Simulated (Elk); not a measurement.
**MgSe: Fourier components of the all-electron density**

```
CELL_PARAMETERS angstrom
0.00000 2.96893 2.96893
2.96893 0.00000 2.96893
2.96893 2.96893 0.00000
ATOMIC_POSITIONS crystal
Mg 0.00000 0.00000 0.00000
Se 0.75000 0.75000 0.75000
```

Atoms are numbered in the order listed.

Structure from Materials Project entry mp-13031 (possibly hypothetical), not relaxed further.

Theory: DFT, PBE, all-electron APW+lo, Dirac cores, scalar-relativistic bands in Elk 11.2.3 with local patches.

Settings: a Γ-centred 7×7×7 k mesh, Fermi–Dirac smearing of 0.0136 eV, R·Kmax = 8 on the mean sphere radius, lmax = 10, no spin polarisation; local orbitals for empty d or f shells were added to the species files; no run of a second program bears this one out, and levels, gaps and moments can depend on Elk's basis and start.

|F| is in electrons for the cell listed above (2 atoms), for atoms at rest (no thermal factor, no anomalous dispersion); h k l refer to that cell's reciprocal vectors, one member of each set of equal d and |F|.

| h k l | count | d (Å) | sin θ/λ (1/Å) | F modulus (e) |
| --- | --- | --- | --- | --- |
| 0 1 0 | 8 | 3.4282 | 0.146 | ? |
| 0 1 1 | 6 | 2.9689 | 0.168 | 19.31 |
| 2 1 1 | 12 | 2.0993 | 0.238 | 33.59 |
| 0 1 2 | 24 | 1.7903 | 0.279 | ? |
| 2 0 0 | 8 | 1.7141 | 0.292 | 15.91 |
| 0 2 2 | 6 | 1.4845 | 0.337 | 29.01 |
| 1 -2 0 | 24 | 1.3622 | 0.367 | 22.22 |
| 1 2 3 | 24 | 1.3277 | 0.377 | 14.43 |
| 2 3 3 | 24 | 1.2121 | 0.413 | 25.96 |
| 3 1 3 | 32 | 1.1427 | 0.438 | 20.09 |
| 2 2 4 | 12 | 1.0497 | 0.476 | 23.53 |
| 2 -2 -1 | 48 | 1.0037 | 0.498 | 18.40 |
| 3 -1 0 | 24 | 0.9896 | 0.505 | 12.54 |
| 3 3 0 | 6 | 0.9896 | 0.505 | 12.54 |
| 3 4 1 | 24 | 0.9389 | 0.533 | 21.52 |
| 4 3 4 | 24 | 0.9055 | 0.552 | 16.97 |
| 0 2 4 | 24 | 0.8952 | 0.559 | 11.78 |
| 4 0 0 | 8 | 0.8571 | 0.583 | 19.83 |
| 5 2 2 | 24 | 0.8315 | 0.601 | 15.75 |
| 3 0 4 | 24 | 0.8315 | 0.601 | 15.75 |
| 3 1 -2 | 24 | 0.8234 | 0.607 | 11.09 |
| 2 -3 1 | 48 | 0.7935 | 0.630 | ? |
| 4 5 4 | 24 | 0.7730 | 0.647 | 14.69 |
| 2 4 -1 | 48 | 0.7730 | 0.647 | 14.69 |
| 0 4 4 | 6 | 0.7422 | 0.674 | 17.15 |
| 5 5 3 | 24 | 0.7254 | 0.689 | 13.77 |
| 0 1 5 | 24 | 0.7201 | 0.694 | 9.91 |
| 4 3 -1 | 24 | 0.7201 | 0.694 | 9.91 |
| 3 3 -2 | 24 | 0.6998 | 0.715 | 16.07 |
| 3 6 3 | 12 | 0.6998 | 0.715 | 16.07 |

(1) Fill in the row 0 1 2.

(2) Fill in the row 2 -3 1.

(3) Fill in the row 0 1 0.

(4) What is F(000)?

Answers

(1) |F| = 25.04 e.

(2) |F| = 18.39 e.

(3) |F| = 31.13 e.

(4) The number of electrons in the cell, 46.

Cost: the Elk run behind this (2 atoms in its input) took 50 s of wall time on one thread of Intel Xeon Platinum 8488C (Sapphire Rapids). Launch command: `OMP_NUM_THREADS=1 elk`. The host was shared, so the time is rough.
